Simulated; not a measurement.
Au: the effect of functional

The system is Au.

```
Au
1.0
    -1.64615    1.64615    1.64615
     1.64615   -1.64615    1.64615
     1.64615    1.64615   -1.64615
Au
1
Direct
  0.00000 0.00000 0.00000
```

This isn't the form of Au at room conditions, which is fcc.

The cell isn't the ideal one: volume scaled by 0.98.

Alike in all runs:

- Program: an electronic-structure code
- Task: single point
- Potentials or basis: all-electron LAPW, scalar-relativistic
- Cutoff: 255 eV (chosen from the basis error)
- Basis error allowed: 0.001 eV/atom
- k mesh: 11 × 11 × 11
- Occupations: fermi-dirac, width 0.05 eV
- Spin: no spin polarisation

One run gave: pressure -6.4 GPa. Which functional did it use?
A. PBEsol
B. r2SCAN
C. LDA

A.

```csv
functional,pressure (GPa)
LDA,-10.7
PBEsol,-6.4
r2SCAN,-1.5
```

Runs at the PBE level aren't shown here.

Wall time of the runs: LDA single point, 5.4 s; PBEsol single point, 6.5 s; r2SCAN single point, 8.8 s. They ran on one thread of Arm Neoverse V2. This isn't a like-for-like benchmark. The hosts were shared, so the times are rough. The program was a development build.
